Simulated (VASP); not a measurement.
Here is a VASP 6.6.1 calculation.

The input run.py:

```python
from ase.calculators.vasp import Vasp
from ase.dft.bandgap import bandgap
from ase.io import read

atoms = read('HRh.xyz')
calc = Vasp(
    directory='calc',
    xc='pbesol',
    pp='PBE',
    setups='materialsproject',
    prec='Accurate',
    encut=520,
    ediff=1e-07,
    ismear=0,
    sigma=0.02,
    lreal=False,
    lasph=True,
    nelm=80,
    algo='Fast',
    isif=2,
    lwave=False,
    lcharg=False,
    kpts=[11, 11, 11],
    gamma=True,
    nbands=15,
)
atoms.calc = calc

print('energy (eV):', atoms.get_potential_energy())
print('free energy (eV):', atoms.get_potential_energy(force_consistent=True))
print('forces (eV/A):')
print(atoms.get_forces())
print('stress (eV/A^3, Voigt):', atoms.get_stress())
print('Fermi level (eV):', calc.get_fermi_level())
gap, top, bottom = bandgap(calc)
print('band gap (eV):', gap, 'from (spin, k, band)', top, 'to', bottom)
```

The input HRh.xyz:

```xyz
2
Lattice="0.0000000000 2.0124788818 2.0124788818 2.0124788818 0.0000000000 2.0124788818 2.0124788818 2.0124788818 0.0000000000" Properties=species:S:1:pos:R:3 pbc="T T T"
Rh     0.0000000000      0.0000000000      0.0000000000
H      2.0124788818      2.0124788818      2.0124788818
```

Potentials or basis: VASP PAW PBE potentials, release 64 (Rh_pv, H).

Run with:

```sh
$ python run.py
```

Question: Estimate the band gap on the k mesh.

Answer: None (metal or under the smearing width).

Question: Predict the pressure.

Answer: -6.7 GPa.

Caveat: the PAW data sets were made with another functional, which shifts forces and pressure a little.

Time and hardware: the PBEsol single point behind this (2 atoms in its input) needed 20 s on one MPI rank of AMD EPYC 7R13 (Zen 3). The host was shared with other jobs, which can slow a run.
